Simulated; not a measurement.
I: the effect of functional

Crystal: I.

```xyz
4
Lattice="3.7063 -2.4420 0.0000 3.7063 2.4420 0.0000 0.0000 0.0000 9.9855" Properties=species:S:1:pos:R:3 pbc="T T T"
I     3.7063   -0.7292    3.8384
I     3.7063    1.7128    1.1543
I     3.7063    0.7292    6.1471
I     3.7063   -1.7128    8.8312
```

The cell isn't the ideal one: volume scaled by 1.06.

Alike in all runs:

- Program: an electronic-structure code
- Task: single point
- Potentials or basis: all-electron LAPW, scalar-relativistic
- Basis error allowed: 0.002 eV/atom
- k mesh: 7 × 7 × 3
- Occupations: fermi-dirac, width 0.05 eV
- Spin: no spin polarisation

```tsv
functional	cutoff	gap on the mesh (eV)	pressure (GPa)	largest force (eV/Å)
LDA	240 eV (chosen from the basis error)	?	?	?
PBEsol	240 eV (chosen from the basis error)	1.17	-1.2	0.30
r2SCAN	239 eV (chosen from the basis error)	1.46	-0.2	0.17
```

**Question.** What does the run with functional LDA give?

**Answer.** gap on the mesh 1.12 eV; pressure -2.1 GPa; largest force 0.28 eV/Å.

Caveats: spin-orbit coupling is left out, which moves the levels of the heavy elements; an odd mesh through Γ misses points on the zone boundary, where band edges often lie.

Wall-clock times with 4 atoms in the input: LDA single point, 23 s on 2 threads of Arm Neoverse V2; r2SCAN single point, 27 s on 2 threads of Arm Neoverse V2; PBEsol single point, 33 s on 2 threads of Arm Neoverse V1. This isn't a like-for-like benchmark. The hosts were shared, so the times are rough. The program was a development build.
